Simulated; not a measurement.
**CuI: the gap under strain**

CuI, P6_3mc, a = 4.288 Å, c = 7.057 Å. This isn't the usual stable structure of the compound. The program: PBE, PAW, 420 eV, Γ-centred 9×9×4 mesh on 4 atoms, Gaussian smearing 0.02 eV; no spin polarisation. Series: strain along c alone, the other axes held, atoms relaxed; x is the strain in per cent. The gap is sought over the whole zone.

| x (%) | gap y (eV) |
| --- | --- |
| -6.0 | 1.360 |
| -4.0 | 1.287 |
| -2.0 | ? |
| 0.0 | 1.138 |
| 2.0 | 1.061 |
| 4.0 | 0.985 |
| 6.0 | 0.911 |

Q: Fit y = E0 + c1 x + c2 x² to the other rows, give the deformation potential for this strain, and predict the missing gap.

A: Least squares on the rows shown. y = 1.137 − 0.03753 x − 4.673×10⁻⁵ x². The deformation potential is 100 c1 = -3.75 eV per unit strain. At x = -2.0 the fit asked for gives 1.212 eV. The run gave 1.213 eV, so the fit is 0.001 eV too low, within twice the rms miss on the fitted rows (0.0008 eV).

Spin-orbit coupling is left out, which matters for the bands of heavy elements. Semilocal functionals give gaps under the measured ones; changes of the gap mostly carry over better.

Cost: 7 runs of about 5.2 core-minutes in all, on Intel Xeon Platinum 8488C (Sapphire Rapids) (shared hosts).